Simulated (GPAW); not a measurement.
SiC (Moissanite):

```
Si C
1.0
     3.07600    0.00000    0.00000
    -1.53800    2.66389    0.00000
     0.00000    0.00000    5.04800
Si C
2 2
Direct
  0.66667 0.33333 0.50000
  0.33333 0.66667 0.00000
  0.66667 0.33333 0.88500
  0.33333 0.66667 0.38500
```

- Program: GPAW 26.7.0
- Task: relaxation of cell and atoms
- Functional: PBEsol
- Dispersion: D4
- Potentials or basis: PAW data sets generated in the run's folder for this functional
- Cutoff: 800 eV
- Basis: pw
- k mesh: 7 × 7 × 4
- Occupations: fermi-dirac, width 0.05 eV
- Spin: no spin polarisation

At the start: pressure -1.0 GPa; volume 10.34 Å³/atom.

Problem. How do energy, volume and symmetry change on relaxing?

Solution. Over 6 steps the energy falls by 9.2 meV/atom and the volume is 10.29 Å³/atom (-0.5 %); space group P6_3mc (No. 186, to 0.05 Å).

Step by step:
```
step  energy change (eV)  largest force (eV/Å)  pressure (GPa)  volume (Å³)
   1              0.0000                0.7505           -0.96        41.36
   2             -0.0260                0.4144           -1.02        41.34
   3             -0.0362                0.0534           -0.77        41.27
   4             -0.0364                0.0013           -0.68        41.26
   5             -0.0366                0.0157           -0.50        41.22
   6             -0.0366                0.0187           -0.06        41.14
```

Final structure:
```yaml
crystal:
  lattice:
    - [3.07123, 0.00000, 0.00000]
    - [-1.53561, 2.65976, 0.00000]
    - [0.00000, 0.00000, 5.03666]
  atoms:
    - { symbol: Si, position: [0.66667, 0.33333, 0.50446] }
    - { symbol: Si, position: [0.33333, 0.66667, 0.00446] }
    - { symbol: C, position: [0.66667, 0.33333, 0.88054] }
    - { symbol: C, position: [0.33333, 0.66667, 0.38054] }
```

Caveat: the real-space grid changes only in steps as the cell moves.

Time and hardware: the PBEsol+D4 cell relaxation behind this (4 atoms in its input) took 2.6 min on one thread of Intel Xeon Platinum 8488C (Sapphire Rapids). The host was shared with other jobs.
